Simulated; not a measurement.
**MnPt3 (Pm-3m): equation of state**

The task here is to estimate one member of a computed series from the others.

Method: DFT r²SCAN, scalar-relativistic, plane waves, PAW.

## The structure to begin with

Symmetry: Pm-3m, No. 221, cubic system. Conventional cell: a = 3.909 Å, b = 3.909 Å, c = 3.909 Å, α = 90.00°, β = 90.00°, γ = 90.00°. Around Mn (site symmetry m-3m) lie 12 Pt at 2.76 Å. Pt (site symmetry 4/mmm) has 4 Mn at 2.76 Å and 8 Pt at 2.76 Å as nearest neighbours.

Structure file:

```cif
data_structure
_symmetry_space_group_name_H-M 'P 1'
_symmetry_Int_Tables_number 1
_cell_length_a 3.9092
_cell_length_b 3.9092
_cell_length_c 3.9092
_cell_angle_alpha 90.000
_cell_angle_beta 90.000
_cell_angle_gamma 90.000
_cell_volume 59.74
loop_
_atom_site_label
_atom_site_type_symbol
_atom_site_fract_x
_atom_site_fract_y
_atom_site_fract_z
_atom_site_occupancy
Mn1 Mn 0.00000 0.00000 0.00000 1
Pt1 Pt 0.00000 0.50000 0.50000 1
Pt2 Pt 0.50000 0.00000 0.50000 1
Pt3 Pt 0.50000 0.50000 0.00000 1
```

An earlier run at r²SCAN left this cell at 14.935 Å³/atom and -0.02 GPa (10×10×10 mesh).

Volume factors to run: 0.980, 1.020, 0.960, 1.040.

The first run:

The input, input.yaml:

```yaml
crystal:
  lattice:
    - [3.8829501158, 0.0, 0.0]
    - [0.0, 3.8829501158, 0.0]
    - [0.0, 0.0, 3.8829501158]
  atoms:
    - { symbol: Mn, position: [0.0, 0.0, 0.0], spin: 4.47 }
    - { symbol: Pt, position: [0.0, 0.5, 0.5] }
    - { symbol: Pt, position: [0.5, 0.0, 0.5] }
    - { symbol: Pt, position: [0.5, 0.5, 0.0] }
basis:
  ecutwfc: 500
  ecutrho_ratio: 4
kpoints:
  mp_grid: { grid: [10, 10, 10] }
hamiltonian:
  xc: r2scan
scf:
  occupations: { method: gaussian, width: 0.05 }
output:
  forces: true
  stress: true
  eigenvalues: true
  populations: true
magnetization:
  spin_polarized: true
```

Command:

```bash
dft run input.yaml --threads 2 --pin off --max-ram 5120MiB --backend cpu --events-out ev --progress --plain --runs-dir out
```

Steps of the session up to this table: Volume × 0.980; Scaling the volume by 1.020; At 0.960 of the relaxed volume; Volume × 1.040.

One table of the session follows, with a row left open; its other results are not shown here.

It belongs to the step «The fit». 

| volume (Å³/atom) | energy (meV/atom) | pressure (GPa) | moment of atom 1 (μB) |
| --- | --- | --- | --- |
| 14.337 | 18.72 | 10.53 | 4.00 |
| 14.636 | 4.45 | 4.92 | 4.03 |
| 14.935 | 0.00 | -0.02 | 4.06 |
| 15.233 | ? | ? | ? |
| 15.532 | 15.88 | -8.06 | 4.13 |

Q: Estimate the row for volume (Å³/atom) = 15.233 from the others.

Worked estimate for «energy (meV/atom)». A straight line through the neighbours (14.935, 0.00) and (15.532, 15.88) gives 0.00 + (15.88 − 0.00) × (15.233 − 14.935) / (15.532 − 14.935) = 7.93; a parabola fitted to 3 rows on both sides gives 3.80.

**Answer.** energy (meV/atom): 4.19; pressure (GPa): -4.34; moment of atom 1 (μB): 4.09. In «energy (meV/atom)» the line misses by +3.74 and the parabola by -0.39.

To keep in mind: Warnings in the runs' records: stability check not made.

Timing: 5 of the runs behind this (inputs of 4 atoms) took 69 s to 2.4 min of wall time each (median 72 s), on 2 threads of Arm Neoverse N1. The hosts were shared, so the times are rough. The program was a development build.
